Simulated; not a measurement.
## How much do the gradients of CaF2 with Be replacing Ca depend on the method?

Cell: a supercell of CaF2 (fluorite type, Fm-3m) built from a measured structure from the Crystallography Open Database (COD), with the ions relaxed around the defect (PBE).

Space group Fm-3m (No. 225); a = 10.9240 Å.

```csv
site,Wyckoff,site symmetry,x,y,z
Be,4a,m-3m,0.0000,0.0000,0.0000
Ca2,24d,m.mm,0.2500,0.2500,0.0000
Ca8,4b,m-3m,0.5000,0.5000,0.5000
F9,32f,.3m,0.1163,0.1163,0.1163
F12,32f,.3m,0.6268,0.3732,0.3732
```

One atom of each set is listed; the run and its k-mesh use a cell of 24 atoms with edges of 7.72, 7.72, 7.72 Å.

First run. The numbers come from a DFT calculation (PBE, plane waves and PAW, scalar-relativistic, 420 eV cutoff, Γ-centred 3×3×3 k-points, Fermi–Dirac smearing 0.01 eV).

| site | V_zz (10²¹ V/m²) | η |
| --- | --- | --- |
| Be | 0.00 | – |
| Ca2 | 0.79 | 0.14 |
| F9 | 4.06 | 0.00 |
| F12 | 0.63 | 0.00 |

Second run. The same atoms and settings, except that the functional is r2SCAN and the cutoff is 500 eV.

Q: Given the first result, estimate the second.

A: 

```json
{"site": "Be", "V_zz": "0.00", "η": "–", "change of V_zz": "0.00"}
{"site": "Ca2", "V_zz": "0.78", "η": "0.27", "change of V_zz": "-0.01"}
{"site": "F9", "V_zz": "3.95", "η": "0.00", "change of V_zz": "-0.11"}
{"site": "F12", "V_zz": "0.67", "η": "0.00", "change of V_zz": "+0.04"}
```

The largest change of V_zz is on F9, from 4.06 to 3.95. In per cent, |V_zz| changes by -1 on Ca, -3 to +6 on F (all sites that start above 0.5). Other sites without a gradient aren't listed.

The defect repeats with the cell of 24 atoms, so it feels its images: sites between two images don't show the values beside a lone defect, and zeros or small values of η there can come from the images' arrangement. The relaxation keeps the site symmetry m-3m of the start, so the impurity can't leave its site; a start off the site could end lower.
For the second run: The cell keeps the host's lattice, where the r2SCAN pressure is -6 GPa.

Of two timed runs behind this (inputs of 24 atoms), the shorter needed 43 s of wall time and the longer 46 s, on one thread of Intel Xeon Platinum 8375C (Ice Lake). Launch command: `dft run input.yaml --threads 1 --pin off --max-ram 2560MiB --backend cpu --events-out ev --progress --plain --runs-dir out`. The machines were shared with other jobs. The program was a development build.
